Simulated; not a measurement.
A plane-wave DFT run (scalar-relativistic PAW potentials unless the input names others): input and command.

```yaml
crystal:
  lattice:
    - [6.3877399075, 0.0, 0.0]
    - [0.0, 5.9658121921, 0.0]
    - [0.0, 0.0, 2.9505340501]
  atoms:
    - { symbol: Cu, position: [0.5, -0.0389932587, 0.0] }
    - { symbol: Cu, position: [0.5, 0.5113677756, 0.0] }
    - { symbol: Cu, position: [0.0, -0.0003823702, 0.0] }
    - { symbol: Cu, position: [0.0, 0.4727216606, 0.0] }
    - { symbol: Pd, position: [0.2754284305, 0.2362031251, 0.5] }
    - { symbol: Pd, position: [0.2343363601, 0.7361681543, 0.5] }
    - { symbol: Pd, position: [0.7245715695, 0.2362031251, 0.5] }
    - { symbol: Pd, position: [0.7656636399, 0.7361681543, 0.5] }
    - { symbol: H, position: [0.0, 0.2355436338, 0.5] }
basis:
  ecutwfc: 420
kpoints:
  mp_grid: { grid: [6, 6, 10] }
hamiltonian:
  xc: pbe
  hubbard: { sites: [{ species: Cu, l: f, u_eff: 30.0 }] }
scf:
  occupations: { method: gaussian, width: 0.1 }
  max_iter: 50
output:
  forces: true
  eigenvalues: true
  stress: true
```

```bash
dft run input.yaml --threads 2 --pin off --max-ram 5120MiB --backend cpu --events-out ev --progress --plain --runs-dir out
```

What will the program do with this input?

The program refuses it, because of a U on a shell that isn't there (hamiltonian.hubbard: not typed → {"sites": [{"species": "Cu", "l": "f", "u_eff": 30.0}]}). Without that key it is accepted.

Abridged log:
```
Error: inconsistent input (hamiltonian.hubbard.sites[].l, hamiltonian.hubbard.sites[].shell): the file of Cu doesn't list 4f, and it can't be added: PBE doesn't bind the shell 4f of the free atom, whose level lies at +1.10 eV. Type an atom or ion with it (hamiltonian.pseudopotentials.projection_atoms), take another file or name another shell
```